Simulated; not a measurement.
All numbers below come from DFT PBE, scalar-relativistic, plane waves, PAW. All cells share a 420 eV cutoff and Γ-centred k meshes spaced at most about 0.3 Å⁻¹ (2π included). No spin polarisation in the final relaxations.

These are static total energies at zero pressure.

Two forms of WN2 were relaxed alike.

A. Space group P-6m2 (No. 187), hexagonal, a = 2.925 Å, c = 3.913 Å. Around W lie 6 N at 2.10 Å and 6 W at 2.93 Å; N is surrounded by 1 N at 1.42 Å and 3 W at 2.10 Å.

B. Space group R-3m (No. 166), trigonal, a = 3.018 Å, c = 17.095 Å. W has 6 N at 2.03 Å; around N lie 3 W at 2.03 Å.

Question: Which would you expect to be lower, and how large is the difference?

Answer: A is lower, by 0.39 eV/atom. A has space group P-6m2 (No. 187), 9.7 Å³/atom and a gap of 1.11 eV on its mesh; B has the cadmium chloride type, space group R-3m (No. 166), 15.0 Å³/atom and a gap of 0.32 eV. A holds N–N pairs (shortest 1.42 Å); in B the shortest N–N distance is 2.71 Å. Origin: A is a Materials Project cell, relaxed; B is a cell as deposited in COD, relaxed.

No dispersion correction is applied, so the spacing and binding between layers, chains or molecules are poorly described (R-3m), and this can change margins and order among such cells. These runs have no spin–orbit coupling, which can matter for W. Kohn–Sham gaps at this level usually fall short of measured ones.

The 0.39 eV/atom preference for the P-6m2 form reflects how nitrogen accommodates the metal's valence electrons. Its N–N distance of 1.42 Å is typical of a single bond, so the pairs are best read as pernitride units with tetravalent tungsten. The remaining d electrons can then fill a low-lying, largely nonbonding band, as in trigonal-prismatic disulfides, which probably accounts for the 1.11 eV gap. With no such bond in the R-3m form, isolated nitride ions formally require hexavalent tungsten. Nitride is easily oxidised, so this limit is unfavourable: N 2p states lie close to the empty W 5d states, consistent with strong covalency and the smaller gap.

Interlayer attraction would favour the layered form, but it is usually much weaker than the calculated margin, so a reversal is unlikely. Compression should further favour the denser P-6m2 form. The ordering of these two structures does not establish that either resists decomposition into a nitrogen-poorer nitride and molecular nitrogen.

Run times: of two of the runs behind this (PBE cell relaxation; inputs of 3 atoms), the shorter needed 79 s of wall time and the longer 3.5 min, on one thread of Intel Xeon at 2.5 GHz (Skylake/Cascade Lake). Launch command: `dft run input.yaml --threads 1 --pin off --max-ram 2560MiB --backend cpu --events-out ev --progress --plain --runs-dir out`. The hosts were shared with other jobs. The program was a development build.
